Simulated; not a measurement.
The system is PIr2.

```xyz
3
Lattice="0.0000 2.7675 2.7675 2.7675 0.0000 2.7675 2.7675 2.7675 0.0000" Properties=species:S:1:pos:R:3 pbc="T T T"
Ir    4.1513    4.1513    4.1513
Ir    1.3838    1.3838    1.3838
P     0.0000    0.0000    0.0000
```

| Quantity | Value |
| --- | --- |
| Program | unnamed code |
| Task | relaxation of cell and atoms |
| Functional | RPBE |
| Potentials or basis | built-in PAW |
| Cutoff | 420 eV (not typed: the program's choice for these potentials) |
| k mesh | 8 × 8 × 8 |
| Occupations | fermi-dirac, width 0.05 eV |
| Spin | no spin polarisation |

At the start: volume 14.13 Å³/atom.

Question: Where does the relaxation end?

Answer: It ends after 5 steps and the volume is 14.71 Å³/atom (+4.1 %); space group Fm-3m (No. 225, to 0.05 Å).

The path:
| step | energy change (eV) | largest force (eV/Å) | volume (Å³) |
| --- | --- | --- | --- |
| 1 | 0.0000 | 0.0000 | 42.39 |
| 2 | -0.0547 | 0.0000 | 44.66 |
| 3 | -0.0601 | 0.0000 | 44.17 |
| 4 | -0.0602 | 0.0000 | 44.13 |
| 5 | -0.0608 | 0.0000 | 44.13 |

Final structure:
```cif
data_structure
_symmetry_space_group_name_H-M 'P 1'
_symmetry_Int_Tables_number 1
_cell_length_a 3.9665
_cell_length_b 3.9665
_cell_length_c 3.9665
_cell_angle_alpha 60.000
_cell_angle_beta 60.000
_cell_angle_gamma 60.000
_cell_volume 44.13
loop_
_atom_site_label
_atom_site_type_symbol
_atom_site_fract_x
_atom_site_fract_y
_atom_site_fract_z
_atom_site_occupancy
Ir1 Ir 0.75000 0.75000 0.75000 1
Ir2 Ir 0.25000 0.25000 0.25000 1
P1 P 0.00000 0.00000 0.00000 1
```

Caveat: the plane-wave basis is chosen anew once the cell has moved, so the energies of steps on either side of that aren't comparable; the PAW data sets come from PBE, with cores solved anew for the run's functional, which leaves a small shift of forces and pressure.

The RPBE cell relaxation behind this (3 atoms in its input) took 4.2 s of wall time on 2 threads of Arm Neoverse V1, with a peak memory of 0.33 GiB. Launch command: `dft run input.yaml --threads 2 --pin off --max-ram 5632MiB --backend cpu --events-out ev --progress --plain --runs-dir out`. The host was shared, so the time is rough. The program was a development build.
